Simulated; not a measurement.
# BW (Cmcm): a series of runs

Runs on BW. Level: PBEsol. Tasks: relaxation of cell and atoms.

Everything below comes from runs of the program. Logs are shortened: lines on timing, memory, paths and dates and some standing lists are left out, and cuts for length are marked.

### Step 1. Starting point

It takes space group Cmcm (No. 63, orthorhombic). Conventional cell: a = 3.162 Å, b = 8.482 Å, c = 3.095 Å, α = 90.00°, β = 90.00°, γ = 90.00°. Around W (site symmetry m2m) lie 7 B at 2.32 to 2.50 Å. B (site symmetry m2m) is surrounded by 2 B at 1.86 Å.

The cell comes from a database or a generator and needn't be the stable form of this composition.

### Step 2. Relaxation of cell and atoms, PBEsol

The input, input.yaml:

```yaml
crystal:
  lattice:
    - [1.58090606, -4.24111568, 0.0]
    - [1.58090606, 4.24111568, 0.0]
    - [0.0, 0.0, 3.0951265]
  atoms:
    - { symbol: W, position: [0.14461477, 0.85538523, 0.25] }
    - { symbol: W, position: [0.85538523, 0.14461477, 0.75] }
    - { symbol: B, position: [0.43897816, 0.56102184, 0.25] }
    - { symbol: B, position: [0.56102184, 0.43897816, 0.75] }
hamiltonian:
  xc: pbesol
  pseudopotentials: { kind: paw }
kpoints:
  mp_grid: { grid: [9, 9, 9] }
scf:
  occupations: { method: fermi_dirac, width: 0.05 }
output:
  forces: true
  stress: true
  eigenvalues: true
relax:
  f_tol: 0.01
  max_steps: 40
  cell: { stress_tol: 0.05 }
```

Potentials or basis: built-in PAW.

Started as:

```
dft run input.yaml --threads 2 --pin off --max-ram 5632MiB --backend cpu --events-out ev --progress --plain --runs-dir out
```

Standard output:

```text
Warning: RAYON_NUM_THREADS=2 ignored (pool sized by the plan → 2); use --threads N
Engine: dft, aarch64-unknown-linux-gnu
Pseudopotentials: kind: paw
Pseudopotential: W, paw, valence charge 14, recommended cutoff 420 eV (normal), W.paw
Pseudopotential: B, paw, valence charge 3, recommended cutoff 420 eV (normal), B.paw
Functional definition: PBEsol
  exchange = pbesol_x
  correlation = pbesol_c
Crystal: 4 atoms, lattice volume = 41.504 Å³
Basis set: ecut = 420 eV, 813 PW (Γ), exchange–correlation on 64×64×48 points (8 copies of the dense FFT grid, shifted against one another)
Bands: 21, of which v1, the nominal top of the filled ones, is band 17 counted from 1 (16 counted from 0)
Symmetry: 8 space group operations
Space group: Cmcm (ITA 63), of the structure as read, at distance tolerance 3.5e-5 Å
k-points: 125 of 729
Non-local potential: W, projectors of the file, l = 0: 3, l = 1: 2, l = 2: 2, l = 3: 1
Non-local potential: B, projectors of the file, l = 0: 2, l = 1: 2, l = 2: 1
PAW form: soft (Blöchl's): semilocal exchange-correlation on the pseudo side does not see the compensation charge
PAW frozen core: W, regenerated for the run's functional, and the local potential with it (the file was generated under x = pbe(κ = 0.804, μ = 0.2195149727645171), c = pbe(β = 0.06672455060314922))
PAW frozen core: B, regenerated for the run's functional, and the local potential with it (the file was generated under x = pbe(κ = 0.804, μ = 0.2195149727645171), c = pbe(β = 0.06672455060314922))
PAW one-centre angular grid: W, 590 points (default); XC on 64 Gauss nodes
PAW one-centre angular grid: B, 110 points (default); XC on 64 Gauss nodes
Initial density: superposition of atomic densities (neutral atoms: chi_scale 0, normalization atom), corrected by the library's trained network
Initial wavefunctions: pseudopotential atomic-orbital guess
Functional: x = pbesol(κ = 0.804, μ = 0.12345679012345678), c = pbesol(β = 0.046)
SCF iter   1: F=—  HF=-20820.140490 eV  |F-HF|=—  |Δ(HF+E_count)|=         —  Δρ=7.03e-3  dr2=3.22e-2  ethr=1.77e-3  ⟨swp⟩=5.7  Hψ=12481  notcnv=0
preconditioner: auto → Kerker (q_TF=auto, 2.639 Å⁻¹)  [metal: Δε(μ)=0.045 eV  Ē_g=7.486 eV  σ=0.050 eV  W_gap=0.22  n_scr=12 (ndim 8)  ℏωp=24.5 eV  f_vac=0.000  D(μ)=1.41/eV (n_scr^D=8)]
SCF iter   2: F=—  HF=-20820.133755 eV  |F-HF|=—  |Δ(HF+E_count)|=   6.73e-3  Δρ=3.30e-3  dr2=6.41e-3  ethr=9.48e-5  ⟨swp⟩=1.1  Hψ=3634  notcnv=0
SCF iter   3: F=—  HF=-20820.132115 eV  |F-HF|=—  |Δ(HF+E_count)|=   1.64e-3  Δρ=5.25e-4  dr2=1.01e-4  ethr=1.88e-5  ⟨swp⟩=2.0  Hψ=3713  notcnv=0
SCF iter   4: F=—  HF=-20820.132095 eV  |F-HF|=—  |Δ(HF+E_count)|=   1.94e-5  Δρ=6.50e-5  dr2=1.36e-6  ethr=2.96e-7  ⟨swp⟩=2.1  Hψ=3951  notcnv=0
SCF iter   5: F=—  HF=-20820.132093 eV  |F-HF|=—  |Δ(HF+E_count)|=   2.10e-6  Δρ=1.10e-5  dr2=9.06e-8  ethr=4.00e-9  ⟨swp⟩=2.0  Hψ=3909  notcnv=0
SCF iter   6: F=-20820.132093 eV  HF=-20820.132093 eV  |F-HF|=2.47e-10  |Δ(HF+E_count)|=   1.83e-8  Δρ=1.56e-6  dr2=7.24e-10  ethr=2.66e-10  ⟨swp⟩=3.2  Hψ=9636  notcnv=0
SCF 1 converged in 6 iterations: F = -20820.132093 eV  dr2 = 7.24e-10
relax step   1: F+E_penalty+E_count = -20820.13209329 eV  Δ(F+E_penalty+E_count) = +0.000e0 eV  max|allowed force component| = 3.747e-2 eV/Å  Δτ_max = 0.0000 Å  P = -3.869 GPa  Ω = 41.504 Å³  (6 SCF iters, dr2 threshold 1.00e-7 eV, accepted)
Crystal: 4 atoms, lattice volume = 40.647 Å³
Basis set: ecut = 420 eV, 805 PW (Γ), exchange–correlation on 64×64×48 points (8 copies of the dense FFT grid, shifted against one another)
Initial density: handed on by an earlier stage of this run
Initial wavefunctions: those handed on with the density
iter 1 solved again at ethr=9.61e-6 eV; its pass at ethr=3.10e-3 eV (dr2=3.27e-3 eV) is discarded
SCF iter   1: F=—  HF=-20820.133706 eV  |F-HF|=—  |Δ(HF+E_count)|=         —  Δρ=2.49e-3  dr2=3.27e-3  ethr=9.61e-6  ⟨swp⟩=1.8  Hψ=14728  notcnv=0
preconditioner: auto → Kerker (q_TF=auto, 2.648 Å⁻¹)  [metal: Δε(μ)=0.032 eV  Ē_g=7.673 eV  σ=0.050 eV  W_gap=0.16  n_scr=12 (ndim 8)  ℏωp=24.7 eV  f_vac=0.000  D(μ)=1.33/eV (n_scr^D=8)]
SCF iter   2: F=—  HF=-20820.132938 eV  |F-HF|=—  |Δ(HF+E_count)|=   7.68e-4  Δρ=1.28e-3  dr2=8.06e-4  ethr=9.61e-6  ⟨swp⟩=2.3  Hψ=3396  notcnv=0
SCF iter   3: F=—  HF=-20820.132683 eV  |F-HF|=—  |Δ(HF+E_count)|=   2.55e-4  Δρ=2.18e-4  dr2=2.97e-5  ethr=2.37e-6  ⟨swp⟩=2.0  Hψ=3715  notcnv=0
SCF iter   4: F=—  HF=-20820.132674 eV  |F-HF|=—  |Δ(HF+E_count)|=   9.42e-6  Δρ=2.77e-5  dr2=3.84e-7  ethr=1.18e-9  ⟨swp⟩=5.0  Hψ=14135  notcnv=0
SCF iter   5: F=-20820.132674 eV  HF=-20820.132674 eV  |F-HF|=3.35e-9  |Δ(HF+E_count)|=   8.01e-8  Δρ=3.81e-6  dr2=5.73e-9  ethr=1.13e-9  ⟨swp⟩=2.8  Hψ=9216  notcnv=0
SCF 2 converged in 5 iterations: F = -20820.132674 eV  dr2 = 5.73e-9
relax step   2: F+E_penalty+E_count = -20820.13267392 eV  Δ(F+E_penalty+E_count) = -5.806e-4 eV  max|allowed force component| = 2.049e-1 eV/Å  Δτ_max = 0.0082 Å  P = +3.489 GPa  Ω = 40.647 Å³  energy of the carried Pulay correction = +7.884e-4 eV  (5 SCF iters, dr2 threshold 4.00e-7 eV, rejected (line search))
Crystal: 4 atoms, lattice volume = 41.062 Å³
iter 1 solved again at ethr=2.66e-6 eV; its pass at ethr=3.10e-3 eV (dr2=9.04e-4 eV) is discarded
[... 27 lines left out ...]
Crystal: 4 atoms, lattice volume = 41.047 Å³
iter 1 solved again at ethr=2.06e-9 eV; its pass at ethr=3.10e-3 eV (dr2=7.00e-7 eV) is discarded
SCF iter   1: F=—  HF=-20820.137809 eV  |F-HF|=—  |Δ(HF+E_count)|=         —  Δρ=3.47e-5  dr2=7.19e-7  ethr=2.06e-9  ⟨swp⟩=2.1  Hψ=14422  notcnv=0
preconditioner: auto → Kerker (q_TF=auto, 2.644 Å⁻¹)  [metal: Δε(μ)=0.049 eV  Ē_g=7.599 eV  σ=0.050 eV  W_gap=0.23  n_scr=12 (ndim 8)  ℏωp=24.6 eV  f_vac=0.000  D(μ)=1.38/eV (n_scr^D=8)]
SCF iter   2: F=—  HF=-20820.137808 eV  |F-HF|=—  |Δ(HF+E_count)|=   8.59e-7  Δρ=1.96e-5  dr2=2.27e-7  ethr=2.06e-9  ⟨swp⟩=1.6  Hψ=3169  notcnv=0
SCF iter   3: F=—  HF=-20820.137808 eV  |F-HF|=—  |Δ(HF+E_count)|=   6.90e-8  Δρ=3.06e-6  dr2=8.23e-9  ethr=6.68e-10  ⟨swp⟩=2.0  Hψ=3590  notcnv=0
SCF iter   4: F=-20820.137808 eV  HF=-20820.137808 eV  |F-HF|=8.00e-11  |Δ(HF+E_count)|=   2.75e-9  Δρ=6.92e-7  dr2=1.53e-10  ethr=2.24e-11  ⟨swp⟩=4.7  Hψ=8791  notcnv=0
SCF 6 converged in 4 iterations: F = -20820.137808 eV  dr2 = 1.53e-10
relax step   6: F+E_penalty+E_count = -20820.13780835 eV  Δ(F+E_penalty+E_count) = -3.188e-6 eV  max|allowed force component| = 8.362e-4 eV/Å  Δτ_max = 0.0002 Å  P = -0.002 GPa  Ω = 41.047 Å³  energy of the carried Pulay correction = +1.199e-6 eV  (4 SCF iters, dr2 threshold 7.62e-9 eV, accepted)
iter 1 solved again at ethr=3.00e-9 eV; its pass at ethr=3.10e-3 eV (dr2=1.02e-6 eV) is discarded
SCF iter   1: F=—  HF=-20820.137804 eV  |F-HF|=—  |Δ(HF+E_count)|=         —  Δρ=1.06e-6  dr2=1.86e-10  ethr=3.00e-9  ⟨swp⟩=4.0  Hψ=21207  notcnv=0
SCF iter   2: F=—  HF=-20820.137803 eV  |F-HF|=—  |Δ(HF+E_count)|=   7.27e-7  Δρ=5.60e-7  dr2=6.93e-11  ethr=1.00e-12  ⟨swp⟩=3.1  Hψ=5561  notcnv=0
SCF iter   3: F=-20820.137803 eV  HF=-20820.137803 eV  |F-HF|=1.82e-11  |Δ(HF+E_count)|=  2.55e-11  Δρ=1.20e-7  dr2=7.17e-12  ethr=1.00e-12  ⟨swp⟩=6.6  Hψ=10696  notcnv=0
SCF 7 converged in 3 iterations: F = -20820.137803 eV  dr2 = 7.17e-12
relax step   7: F+E_penalty+E_count = -20820.13780286 eV  Δ(F+E_penalty+E_count) = +5.487e-6 eV  max|allowed force component| = 8.314e-4 eV/Å  Δτ_max = 0.0000 Å  P = -0.002 GPa  Ω = 41.047 Å³  stress off target by 4.72e-3 GPa  SCF on the basis re-selected at this cell (its energy is not comparable with the rows above)  (3 SCF iters)
basis re-selected at this cell: Δ(F+E_penalty+E_count) = +5.487e-6 eV, ΔP = -0.000 GPa vs the last step (what re-selecting the basis moved, of the pressure what is left beyond the Pulay correction that the steps carried, after the strain that the cell walked since its last selection, with what the two solves' SCF thresholds leave and, on support functions, any second-order correction that the steps lacked; it is no measure of the basis error at this ecutwfc). This SCF's stress stands 4.72e-3 GPa from its target on what of the cell is left free (relax.cell.stress_tol is 5.00e-2 GPa) and its largest allowed force component is 8.31e-4 eV/Å (relax.f_tol is 1.00e-2 eV/Å): within both
SCF converged after 3 iterations
Free energy (F): -20820.137803 eV
Harris-Foulkes:  -20820.137803 eV  (|F-HF|=1.82e-11)
Internal energy: -20820.126154 eV  (E = F + TS)
E sigma→0 (E₀):  -20820.131978 eV
Entropy (-TS):   -0.011649 eV (-2.912 meV/atom)
Fermi energy:    21.909038 eV
--- Per-component energies (eV) ---
  E_band       = -120.415075
  E_kinetic    = 1008.172975
  E_local      = -1277.549099  (includes V_loc(G=0)·N_el)
  E_nonlocal   = 27.530856
  E_hartree    = 470.626866
  E_xc         = -598.715401
  E_vxc        = -559.055116  (∫ρ·V_xc dr)
  E_paw        = -17023.680949  (= ΣΔE_a)
  E_vpaw       = -260.768352  (= ΣTr[D̂ρ^β])
  E_aug_tail   = -0.000132  (compensation charges beyond the density's cutoff)
  E_ewald      = -3426.984275
  E_core_change = 0.473006  (= ΣΔE_core)
  E_smearing   = -0.011649  (= −TS)
  E_closure    = -0.000000  (closes the sum)
  Σ components = -20820.137803   (vs F -20820.137803, Δ=0.00e0)
--- Forces (eV/Å), atoms counted from 1 ---
  atom   1  W      0.00000000     0.00028871    -0.00000000
  atom   2  W      0.00000000    -0.00028871     0.00000000
  atom   3  B      0.00000000    -0.00083143     0.00000000
  atom   4  B      0.00000000     0.00083143    -0.00000000
  max |Σ_I F_I| component: 0.00e0 eV/Å
--- Stress (GPa, compression-positive) ---
       -0.000633       0.000000       0.000000
        0.000000      -0.004723      -0.000000
        0.000000      -0.000000      -0.001034
  P = ⅓ Tr σ = -0.0021 GPa (-0.021 kbar)
--- Band table (eV; the first three rows and the last of 125) ---
  k-point 0: bands = ["-52.6445", "-52.5328", "-17.3656", "-16.9650", "-16.9617", "-16.7272", "-16.5439", "-16.5282", "7.6162", "12.7963", "16.2722", "16.7926", "17.1551", "17.3114", "19.0165", "20.5626", "21.1556", "21.8675", "23.0676", "23.0710", "24.1275"]
  k-point 1: bands = ["-52.6396", "-52.5346", "-17.3394", "-16.9905", "-16.9538", "-16.7302", "-16.5948", "-16.5472", "7.8306", "12.9985", "15.8066", "16.9624", "17.0035", "17.4751", "18.7782", "19.9714", "21.1341", "22.1162", "22.9668", "23.1470", "24.0473"]
  k-point 2: bands = ["-52.6260", "-52.5404", "-17.2662", "-17.0580", "-16.9230", "-16.7403", "-16.7242", "-16.6047", "8.4408", "13.5012", "14.7548", "16.6894", "17.3746", "17.7844", "18.1324", "18.7732", "21.3580", "22.7438", "23.1345", "23.4027", "24.1132"]
  k-point 124: bands = ["-52.5801", "-52.5713", "-17.4019", "-17.3785", "-16.8463", "-16.7804", "-16.6001", "-16.5779", "10.7793", "11.6930", "15.3789", "16.3684", "17.7565", "17.9514", "18.1127", "18.8313", "20.3669", "21.3589", "21.6753", "22.4029", "24.0849"]
--- Relaxed structure (5 steps of the walk, 4 accepted, 2 SCFs on fresh bases) ---
  F+E_penalty+E_count = -20820.13780286 eV   max|allowed force component| = 8.314e-4 eV/Å   (the final SCF, on the basis selected at the relaxed cell)
  cell:  # Å, volume = 41.0472 Å³
    - [1.574925329111888, -4.22625903113092, 0.0]
    - [1.574925329111888, 4.22625903113092, 0.0]
    - [0.0, 0.0, 3.083452668147917]
  atoms:
    - { symbol: W, position: [0.14475343920040556, 0.8552465607995947, 0.25000000000000006] }
    - { symbol: W, position: [0.8552465607995947, 0.14475343920040556, 0.7500000000000001] }
    - { symbol: B, position: [0.43860438181081773, 0.5613956181891825, 0.25000000000000006] }
    - { symbol: B, position: [0.5613956181891825, 0.43860438181081773, 0.7500000000000001] }
```

Wall time 20 s (2 threads of Arm Neoverse V2, shared host); peak memory 0.39 GiB.

What came out:

```yaml
Free_energy: -20820.1378 eV
Relaxed_volume: 10.26 Å³/atom
Relaxed_cell: a = 4.510 Å, b = 4.510 Å, c = 3.083 Å, α = 90.00°, β = 90.00°, γ = 139.12°
Space_group_after_relaxing_to_0.05_Å: Cmcm (No. 63)
Energy_gained_by_relaxing: 1.4 meV/atom
Ionic_steps: 6
Pressure_after_relaxing: 0.0 GPa
Band_gap_on_the_k_mesh: none (metal or under the smearing width)
```

The path:
| step | energy change (eV) | largest force (eV/Å) | volume (Å³) |
| --- | --- | --- | --- |
| 1 | 0.0000 | 0.0375 | 41.50 |
| 2 | -0.0061 | 0.0110 | 41.06 |
| 3 | -0.0061 | 0.0054 | 41.05 |
| 4 | -0.0057 | 0.0053 | 41.05 |
| 5 | -0.0057 | 0.0008 | 41.05 |
| 6 | -0.0057 | 0.0008 | 41.05 |

Final structure:
```
CELL_PARAMETERS angstrom
1.57493 -4.22626 0.00000
1.57493 4.22626 0.00000
0.00000 0.00000 3.08345
ATOMIC_POSITIONS crystal
W 0.14475 0.85525 0.25000
W 0.85525 0.14475 0.75000
B 0.43860 0.56140 0.25000
B 0.56140 0.43860 0.75000
```

Levels at points of the mesh, in eV from the Fermi level:
| k point | band 14 | band 15 | band 16 | band 17 | band 18 | band 19 | band 20 | band 21 |
| --- | --- | --- | --- | --- | --- | --- | --- | --- |
| (0.00, 0.00, 0.00) | -4.60 | -2.89 | -1.35 | -0.75 | -0.04 | 1.16 | 1.16 | 2.22 |

Caveat: the plane-wave basis is chosen anew once the cell has moved, so the energies of steps on either side of that aren't comparable; the PAW data sets come from PBE, with cores solved anew for the run's functional, which leaves a small shift of forces and pressure. The run has no spin-orbit coupling, so splittings on W are missing.

### Step 3. Relaxation of cell and atoms, PBEsol

input.yaml: that of step 2 with these lines changed.

```diff
@@ -12,3 +12,3 @@
   xc: pbesol
-  pseudopotentials: { kind: paw }
+  pseudopotentials: { kind: paw, source: jth, xc_functional: pbe }
 kpoints:
```

Potentials or basis: JTH PAW.

Started as:

```
dft run input.yaml --threads 2 --pin off --max-ram 5632MiB --backend cpu --events-out ev --progress --plain --runs-dir out
```

Run time: 59 s. Hardware: 2 threads of Arm Neoverse V2, shared host; peak memory 0.76 GiB.

It converged, with:

```
Free energy                            : -20740.0765 eV
Relaxed volume                         : 10.29 Å³/atom
Relaxed cell                           : a = 4.514 Å, b = 4.514 Å, c = 3.086 Å, α = 90.00°, β = 90.00°, γ = 139.11°
Space group after relaxing (to 0.05 Å) : Cmcm (No. 63)
Energy gained by relaxing              : 0.9 meV/atom
Ionic steps                            : 4
Pressure after relaxing                : 0.0 GPa
Largest force after relaxing           : 0.004 eV/Å
Band gap on the k mesh                 : none (metal or under the smearing width)
```

Forces in eV/Å, atoms in the order of the input:
```
W    0.000  0.004  0.000
W    0.000 -0.004  0.000
B    0.000  0.002  0.000
B    0.000 -0.002  0.000
```

Step by step:
```csv
step,energy change (eV),largest force (eV/Å),volume (Å³)
1,0.0000,0.0382,41.50
2,-0.0035,0.0084,41.16
3,-0.0036,0.0041,41.15
4,-0.0035,0.0040,41.15
```

Final structure:
```
W B
1.0
     1.57649   -4.22938    0.00000
     1.57649    4.22938    0.00000
     0.00000    0.00000    3.08593
W B
2 2
Direct
  0.14480 0.85520 0.25000
  0.85520 0.14480 0.75000
  0.43865 0.56135 0.25000
  0.56135 0.43865 0.75000
```

Levels at points of the mesh, in eV from the Fermi level:
```csv
k point,band 15,band 16,band 17,band 18,band 19,band 20
"(0.00, 0.00, 0.00)",-2.89,-1.35,-0.75,-0.05,1.15,1.16
```

Caveat: the plane-wave basis is chosen anew once the cell has moved, so the energies of steps on either side of that aren't comparable.

[end of part 1 of 2]
